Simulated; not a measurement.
The calculation used DFT PBE, scalar-relativistic, plane waves, PAW. All cells share a 420 eV cutoff and Γ-centred k meshes spaced at most about 0.3 Å⁻¹ (about 0.25 or finer for metals, 2π included). No spin polarisation.

Each guess is relaxed in cell and atoms at zero pressure, on a coarse mesh first where it starts far from rest and then on a converged one. The steps can't lower the symmetry of the start, but it can rise. Energies are static (0 K, no zero-point motion).

Two unrelaxed guesses for CsBi:

A.

Space group P-6m2 (No. 187). a = 5.144 Å, b = 5.144 Å, c = 6.876 Å, α = 90.00°, β = 90.00°, γ = 120.00°
```json
{"atom": "Cs", "site": "1b", "symmetry": "-6m2", "x": "0.0000", "y": "0.0000", "z": "0.5000"}
{"atom": "Bi", "site": "1e", "symmetry": "-6m2", "x": "0.6667", "y": "0.3333", "z": "0.0000"}
```

B.

Space group Pm-3m (No. 221). a = 4.071 Å, b = 4.071 Å, c = 4.071 Å, α = 90.00°, β = 90.00°, γ = 90.00°
```
atom  site  symmetry       x       y       z
  Cs    1a      m-3m  0.0000  0.0000  0.0000
  Bi    1b      m-3m  0.5000  0.5000  0.5000
```

Question: Which guess leads to the lower structure, and by how much?

Answer: A ends lower, by 106 meV/atom. A: P-6m2 at 78.8 Å³/atom → P-6m2 at 42.5 Å³/atom; B: Pm-3m at 33.7 Å³/atom → Pm-3m (caesium chloride type) at 47.8 Å³/atom. Counting all near atoms (those within 1.25 times the shortest distance at each site; a plus sign parts nearer from farther groups), the end of A has Cs 12, Bi 12 and the end of B has Cs 8+6, Bi 8+6. End of A. Conventional cell: a = 3.875 Å, c = 6.540 Å. Cs has 6 Cs at 3.87 Å and 6 Bi at 3.96 Å; around Bi lie 6 Bi at 3.87 Å and 6 Cs at 3.96 Å. End of B. Conventional cell: a = 4.571 Å. Cs is surrounded by 8 Bi at 3.96 Å and 6 Cs at 4.57 Å; around Bi lie 8 Cs at 3.96 Å and 6 Bi at 4.57 Å.

Ends held by symmetry can be saddle points. Neither end is the lowest form computed: that has space group P2_1/c (No. 14), is reached from a Materials Project cell and lies 0.33 eV/atom below the better end. Spin–orbit coupling, which can matter for Bi, is left out. Some candidate types were left out of the draw beforehand, so a known form may be missing.
